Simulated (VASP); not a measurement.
A run of VASP 6.6.1 is set up as follows.

File INCAR:

```
PREC     = Accurate       # precision mode
ENCUT    = 520            # plane-wave cutoff, eV
EDIFF    = 1E-6           # SCF threshold, eV
ISMEAR   = 0              # smearing method
SIGMA    = 0.15           # smearing width, eV
LREAL    = False          # projectors in reciprocal space
LASPH    = True           # aspherical terms in the spheres
NELM     = 100            # most SCF steps
ALGO     = Fast           # electronic algorithm
ISIF     = 2              # what is computed and relaxed
LWAVE    = False          # write WAVECAR
LCHARG   = True           # write CHGCAR
GGA      = PS             # functional
LELF     = True           # ELF
LVHAR    = True         
NBANDS   = 12             # bands
```

File KPOINTS:

```
regular mesh
0
Gamma
  24 24 24
```

File POSCAR:

```
V
1.0
   -2.2239706399      1.5885504571      1.5885504571
    1.5885504571     -2.2239706399      1.5885504571
    1.5885504571      1.5885504571     -2.2239706399
V
1
Direct
    0.0000000000      0.0000000000      0.0000000000
```

Potentials or basis: VASP PAW PBE potentials, release 64 (V_sv).

Command:

```bash
$ cat potpaw_PBE.64/V_sv/POTCAR > POTCAR
$ mpirun -np 1 vasp_std > vasp.out
```

Q: What does it give for the band gap on the k mesh?

A: None (metal or under the smearing width).

Q: What does it give for the pressure?

A: 98.9 GPa.

Stress tensor (GPa, compression positive):
```
 98.89 124.46 124.46
124.46  98.89 124.46
124.46 124.46  98.89
```

Caveat: the pressure on the cell as given is tens of GPa; the PAW data sets were made with another functional, which shifts forces and pressure a little.

Cost: the PBEsol single point behind this took 3.3 min of wall time on one MPI rank of Intel Xeon Platinum 8259CL (Skylake/Cascade Lake). The host was shared, so the time is rough.
